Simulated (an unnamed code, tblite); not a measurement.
TiCdO₃: GFN2-xTB, run from Python

These are simulated results from tblite 0.8.0, not measurements. The cell began as a measured structure and was relaxed with r2SCAN in plane waves (unnamed code). All runs are without spin polarisation.

The symmetry is R-3 (No. 148, trigonal); a = 5.248 Å, c = 14.868 Å in the conventional setting, 11.82 Å³ an atom. Ti has 6 O at 1.88–2.09 Å; Cd has 6 O at 2.22–2.41 Å; O has 2 Ti at 1.88–2.09 Å and 2 Cd at 2.22–2.41 Å.

tblite solves periodic systems at the zone centre alone, so the script builds a cluster of 2×2×1 conventional cells (120 atoms), which folds in a coarse mesh of k points.

The script, run.py:

```python
import json
from ase import Atoms
from ase.build import make_supercell
from ase.units import Bohr, GPa, Hartree
from tblite.interface import Calculator

atoms = Atoms(['Ti', 'Ti', 'Cd', 'Cd', 'O', 'O', 'O', 'O', 'O', 'O'],
              cell=[[2.62378743, 1.51484438, 4.95591872], [-2.62378743, 1.51484438, 4.95591872], [0.0, -3.02968876, 4.95591872]],
              scaled_positions=[[0.850573954, 0.850573954, 0.850573954], [0.149426046, 0.149426046, 0.149426046], [0.636878372, 0.636878372, 0.636878372], [0.363121628, 0.363121628, 0.363121628], [0.804366997, 0.036223293, 0.436943166], [0.036223293, 0.436943166, 0.804366997], [0.436943166, 0.804366997, 0.036223293], [0.195633003, 0.963776707, 0.563056834], [0.963776707, 0.563056834, 0.195633003], [0.563056834, 0.195633003, 0.963776707]],
              pbc=True)
cluster = make_supercell(atoms, [[0, 2, -2], [2, -2, 0], [-1, -1, -1]])
calc = Calculator('GFN2-xTB', cluster.numbers, cluster.positions / Bohr, lattice=cluster.cell[:] / Bohr, periodic=cluster.pbc)
calc.set('temperature', 0.02 / Hartree)
calc.set('max-iter', 150)
res = calc.singlepoint()
levels = res.get('orbital-energies') * Hartree
nv = round(res.get('orbital-occupations').sum() / 2)
cells = len(cluster) // len(atoms)
out = {'energy_per_cell': res.get('energy') * Hartree / cells, 'homo': levels[nv - 1], 'lumo': levels[nv],
       'stress': (-res.get('virial') * Hartree / cluster.get_volume() / GPa).tolist(), 'charges': res.get('charges')[:len(atoms)].tolist(), 'electrons': 2 * nv / cells}
json.dump(out, open('results.json', 'w'))
for key, value in out.items():
    print(key, value)
```

Command: `python run.py`.

What it printed:

```
------------------------------------------------------------
  cycle        total energy    energy error   density error
------------------------------------------------------------
      1     -322.1624148130  -3.2279926E+02   6.7106386E-01
      2     -345.9307638574  -2.3768349E+01   2.4664745E-01
      3     -344.8483708742   1.0823930E+00   2.4582575E-01
      4     -350.2584412836  -5.4100704E+00   9.0550708E-02
      5     -350.5108702619  -2.5242898E-01   5.9822478E-02
      6     -350.4475772543   6.3293008E-02   6.8519164E-02
      7     -350.7208074858  -2.7323023E-01   3.3406421E-02
      8     -350.7191517866   1.6556992E-03   3.2047380E-02
      9     -350.7826247346  -6.3472948E-02   1.5381117E-02
     10     -350.7845305859  -1.9058513E-03   7.2226319E-03
     11     -350.7865628405  -2.0322546E-03   5.3258013E-03
     12     -350.7887152425  -2.1524020E-03   2.0172261E-03
     13     -350.7891220801  -4.0683759E-04   3.7097684E-04
     14     -350.7889471809   1.7489919E-04   1.3119909E-03
     15     -350.7890630602  -1.1587925E-04   8.1458878E-04
     16     -350.7891111721  -4.8111859E-05   4.4421819E-04
     17     -350.7891237285  -1.2556469E-05   2.4317495E-04
     18     -350.7891249234  -1.1948547E-06   2.0941446E-04
     19     -350.7891256515  -7.2807944E-07   1.9979179E-04
     20     -350.7891269012  -1.2497621E-06   1.4062613E-04
     21     -350.7891276640  -7.6278064E-07   7.7831864E-05
     22     -350.7891279779  -3.1389823E-07   5.0904119E-05
     23     -350.7891280959  -1.1799790E-07   3.8216176E-05
     24     -350.7891281009  -5.0072231E-09   3.6735976E-05
     25     -350.7891282336  -1.3265804E-07   7.2578857E-06
------------------------------------------------------------

energy_per_cell -795.4548651262204
homo -13.292585101047212
lumo -12.348856611577174
stress [[-12.23161515238886, -0.0004016264903371999, 3.969985224611463e-06], [-0.0004016264903375206, -12.232108536542592, 4.422944117374742e-08], [3.969985224655458e-06, 4.422944225897455e-08, -13.364204139849969]]
charges [0.5058623970033223, 0.5058467043780607, 0.8952388417436576, 0.8952335921166221, -0.46703819122724366, -0.467038223679314, -0.4670367850277515, -0.4670380991366052, -0.4670364368719029, -0.46703654339921363]
electrons 48.0
```

The cycle table is in hartree for the whole cluster, and the lines after it are in eV (the energy for one cell). The printed stress is in GPa and positive in compression, and the pressure is its mean diagonal.

GFN2-xTB gives a gap of 0.94 eV. On the same cell, plane-wave PBE (unnamed code, 6×6×6 k points and the special points) gives a gap of 3.05 eV and r2SCAN a gap of 3.51 eV; on shared hosts these took about 23 and 52 core-seconds on the 10-atom cell. Semilocal gaps usually lie below measured ones. xTB was fitted to molecules, so gaps, charges and pressures of solids can be far off, and the gap also depends on the size of the cluster.

The same script was run on cells scaled at fixed shape and fractional coordinates:

| volume (Å³/atom) | energy (meV/atom) | pressure (GPa, positive in compression) | gap (eV) |
| --- | --- | --- | --- |
| 10.40 | -77.5 | -3.82 | 1.63 |
| 11.11 | -48.4 | -9.05 | 1.26 |
| 11.82 | 0.0 | -12.61 | 0.94 |
| 12.53 | 61.7 | -15.05 | 0.67 |
| 13.24 | 131.8 | -16.52 | 0.42 |

The minimum lies beyond the smallest of these volumes.

xTB was fitted mostly to molecules, and a small cluster samples few k points, so gaps, pressures and kinks along a curve can be far from a solid's.

Spin-orbit coupling is left out.
